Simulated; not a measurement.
# ZnSeO3: the band gap up the ladder of functionals

The task here is to estimate one member of a computed series from the others.

The runs shown are made with an electronic-structure code. PAW datasets, plane waves. No spin polarisation and no zero-point or thermal motion.

## Starting point

The cell was relaxed beforehand with r2SCAN.

Space group Pnma (No. 62), orthorhombic; a = 5.929 Å, b = 7.660 Å, c = 5.046 Å in the conventional setting, 11.46 Å³ an atom. Near Zn stand 6 O at 2.06–2.24 Å; near Se stand 3 O at 1.72–1.73 Å; near O stand 1 Se at 1.73 Å and 2 Zn at 2.06–2.24 Å; near O stand 1 Se at 1.72 Å and 2 Zn at 2.16 Å.

Structure file:

```
Zn Se O
1.0
     5.92908    0.00000    0.00000
     0.00000    7.65981    0.00000
     0.00000    0.00000    5.04593
Zn Se O
4 4 12
Direct
  0.00000 0.50000 0.50000
  0.50000 0.50000 0.00000
  0.50000 0.00000 0.00000
  0.00000 0.00000 0.50000
  0.97290 0.75000 0.01603
  0.52710 0.25000 0.51603
  0.47290 0.75000 0.48397
  0.02710 0.25000 0.98397
  0.18777 0.42232 0.86789
  0.31223 0.57768 0.36789
  0.68777 0.07768 0.63211
  0.81223 0.92232 0.13211
  0.81223 0.57768 0.13211
  0.68777 0.42232 0.63211
  0.31223 0.92232 0.36789
  0.18777 0.07768 0.86789
  0.07428 0.25000 0.32030
  0.42572 0.75000 0.82030
  0.57428 0.25000 0.17970
  0.92572 0.75000 0.67970
```

The first run:

Contents of input.yaml:

```yaml
crystal:
  lattice:
    - [5.9290782396, 0.0, 0.0]
    - [0.0, 7.6598111049, 0.0]
    - [0.0, 0.0, 5.0459326838]
  atoms:
    - { symbol: Zn, position: [0.0, 0.5, 0.5] }
    - { symbol: Zn, position: [0.5, 0.5, 0.0] }
    - { symbol: Zn, position: [0.5, 0.0, 0.0] }
    - { symbol: Zn, position: [0.0, 0.0, 0.5] }
    - { symbol: Se, position: [0.9729044312, 0.75, 0.016031691] }
    - { symbol: Se, position: [0.5270955688, 0.25, 0.516031691] }
    - { symbol: Se, position: [0.4729044312, 0.75, 0.483968309] }
    - { symbol: Se, position: [0.0270955688, 0.25, 0.983968309] }
    - { symbol: O, position: [0.1877697814, 0.4223228488, 0.8678915843] }
    - { symbol: O, position: [0.3122302186, 0.5776771512, 0.3678915843] }
    - { symbol: O, position: [0.6877697814, 0.0776771512, 0.6321084157] }
    - { symbol: O, position: [0.8122302186, 0.9223228488, 0.1321084157] }
    - { symbol: O, position: [0.8122302186, 0.5776771512, 0.1321084157] }
    - { symbol: O, position: [0.6877697814, 0.4223228488, 0.6321084157] }
    - { symbol: O, position: [0.3122302186, 0.9223228488, 0.3678915843] }
    - { symbol: O, position: [0.1877697814, 0.0776771512, 0.8678915843] }
    - { symbol: O, position: [0.0742832389, 0.25, 0.3203023488] }
    - { symbol: O, position: [0.4257167611, 0.75, 0.8203023488] }
    - { symbol: O, position: [0.5742832389, 0.25, 0.1796976512] }
    - { symbol: O, position: [0.9257167611, 0.75, 0.6796976512] }
kpoints:
  mp_grid: { grid: [4, 4, 6] }
  band_path:
    path:
      - [[0.0, 0.0, 0.0], [0.5, 0.0, 0.0], [0.5, 0.5, 0.0], [0.0, 0.5, 0.0], [0.0, 0.0, 0.0], [0.0, 0.0, 0.5], [0.5, 0.0, 0.5], [0.5, 0.5, 0.5], [0.0, 0.5, 0.5], [0.0, 0.0, 0.5]]
      - [[0.5, 0.0, 0.0], [0.5, 0.0, 0.5]]
      - [[0.0, 0.5, 0.0], [0.0, 0.5, 0.5]]
      - [[0.5, 0.5, 0.0], [0.5, 0.5, 0.5]]
    npoints: 10
hamiltonian:
  xc: pbe
scf:
  occupations: { method: fermi_dirac, width: 0.02 }
  n_extra_bands: 9
output:
  forces: true
  stress: true
  eigenvalues: true
  write_density: true
  write_potential: true
  elf: true
  volumetric_format: npy
```

Among the steps run: PBE bands along the symmetry lines; r2SCAN at the same geometry; HSE06; PBE+SOC; Single point with PBE0.

One table of the session follows, with a row left open; its other results are not shown here.

| level | gap (eV) |
| --- | --- |
| PBE | 3.68 |
| r2SCAN | 4.19 |
| HSE06 | ? |
| PBE+SOC | 3.67 |
| PBE0 | 5.91 |

Q: Estimate the row for HSE06 from the others.

As computed: gap (eV): 5.17. In the column «gap (eV)» it lies between r2SCAN (4.19) and PBE0 (5.91).

Meshes: PBE 4×4×6, r2SCAN 4×4×6, HSE06 4×2×4, PBE+SOC 4×4×6, PBE0 4×2×4

In words: PBE+SOC gives the least gap, 3.67 eV, and PBE0 the largest, 5.91 eV. PBE reaches 71 % of the HSE06 value, and r2SCAN 81 %. PBE0 lies 0.74 eV above HSE06, which differs from it by screening the long-range exchange.

To keep in mind: Warnings in the runs' records: stress scf threshold loose, stress exchange threshold loose.

Time and hardware: 5 timed runs behind this (inputs of 20 atoms) took 14 s to 3.1 min of wall time each (median 22 s), on one NVIDIA H100 GPU, with 2 threads of AMD EPYC 7R13 (Zen 3). Of these: r2SCAN single point, 14 s; PBE band structure, 20 s; PBE0 single point, 2.7 min; HSE06 single point, 3.1 min. The times give a sense of scale, and aren't a controlled comparison. The hosts were shared with other jobs. The program was a development build.
